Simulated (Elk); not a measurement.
Magneto-optics of MnPt₃ (Pm-3m)

```yaml
crystal:
  lattice:
    - [3.90000, 0.00000, 0.00000]
    - [0.00000, 3.90000, 0.00000]
    - [0.00000, 0.00000, 3.90000]
  atoms:
    - { symbol: Mn, position: [0.00000, 0.00000, 0.00000] }
    - { symbol: Pt, position: [0.00000, 0.50000, 0.50000] }
    - { symbol: Pt, position: [0.50000, 0.00000, 0.50000] }
    - { symbol: Pt, position: [0.50000, 0.50000, 0.00000] }
```

Geometry: a structure as deposited in COD; nothing is relaxed.

Settings: LDA, 7×7×7 k mesh, Fermi–Dirac smearing of 0.08 eV. Elk is version 11.2.3 with local patches, all-electron APW+lo. Site moments are integrated in spheres about the atoms. Seed fields start moments on Mn1↑.

Spin–orbit coupling is on, with moments along z. The ground state is converged again, to looser thresholds, on a 10×10×10 mesh, where the moments are read and the optical conductivity of independent particles is summed with a Lorentzian width of 0.4 eV and a Drude term of the same width. θ + iε = −σxy/(σxx √(1 + 4πiσxx/ω)) for light along z, polarised along x, and the spin magnetisation along +z, which has the majority spins' angular momentum along −z.

Site moments (μB): Mn1 3.45, Pt2 0.13, Pt3 0.13, Pt4 0.13. Cell moment 4.05 μB. Orbital moments in the spheres (μB, signed like the spin moments): Mn1 +0.024, Pt2 -0.010, Pt3 -0.010, Pt4 -0.008.

Where is the Kerr rotation largest under 7 eV, and what does the spectrum look like?

-1.06° at 1.1 eV.
```
ħω (eV)  rotation θ (°)  ellipticity ε (°)  Re σxx (10¹⁵ s⁻¹)  ω Im σxy (10³⁰ s⁻²)
   0.30          -0.197             +0.261              10.82               +0.209
   0.50          -0.366             +0.390               8.56               +0.510
   0.70          -0.644             +0.421               7.25               +0.859
   0.90          -0.931             +0.250               6.67               +1.204
   1.10          -1.064             -0.075               6.52               +1.489
   1.30          -1.002             -0.391               6.55               +1.654
   1.50          -0.844             -0.615               6.66               +1.711
   1.70          -0.644             -0.777               6.85               +1.703
   1.90          -0.396             -0.869               7.09               +1.533
   2.10          -0.130             -0.877               7.33               +1.113
   2.29          +0.151             -0.784               7.42               +0.337
   2.49          +0.359             -0.549               7.30               -0.509
   2.69          +0.412             -0.283               7.06               -0.926
   2.89          +0.370             -0.064               6.76               -0.958
   3.09          +0.273             +0.098               6.35               -0.723
   3.29          +0.155             +0.197               5.87               -0.365
   3.49          +0.051             +0.251               5.40               -0.062
   3.69          -0.044             +0.299               4.98               +0.180
   3.89          -0.159             +0.329               4.65               +0.415
   4.09          -0.272             +0.317               4.40               +0.593
   4.29          -0.359             +0.286               4.23               +0.704
   4.49          -0.434             +0.260               4.10               +0.799
   4.69          -0.523             +0.228               3.95               +0.905
   4.89          -0.629             +0.167               3.81               +1.017
   5.09          -0.717             +0.034               3.71               +1.097
   5.29          -0.704             -0.122               3.67               +1.054
   5.49          -0.633             -0.192               3.64               +0.950
   5.69          -0.614             -0.202               3.62               +0.918
   5.89          -0.648             -0.231               3.60               +0.967
   6.09          -0.696             -0.319               3.62               +1.072
   6.29          -0.696             -0.453               3.71               +1.185
   6.49          -0.632             -0.591               3.85               +1.267
   6.68          -0.524             -0.687               4.02               +1.286
   6.88          -0.402             -0.762               4.16               +1.243
```

Elk makes no search for lower states. An unnamed-code run of the same cell ends with similar spin moments, but no second code checked the orbital moments or the optical spectrum, which moves with the basis, the empty states and the mesh. Elk adds the coupling by second variation, which makes splittings of heavy p states low. None of this fixes the real material's magnetic order: only patterns that fit the cell were computed, at zero temperature, with a functional that can overstate moments.

Run time: the Elk run behind this (4 atoms in its input) took 12 min (wall time) on 2 threads of AMD EPYC 9R45 (Zen 5). Launch command: `OMP_NUM_THREADS=2 elk`. The host was shared with other jobs, which can slow a run.
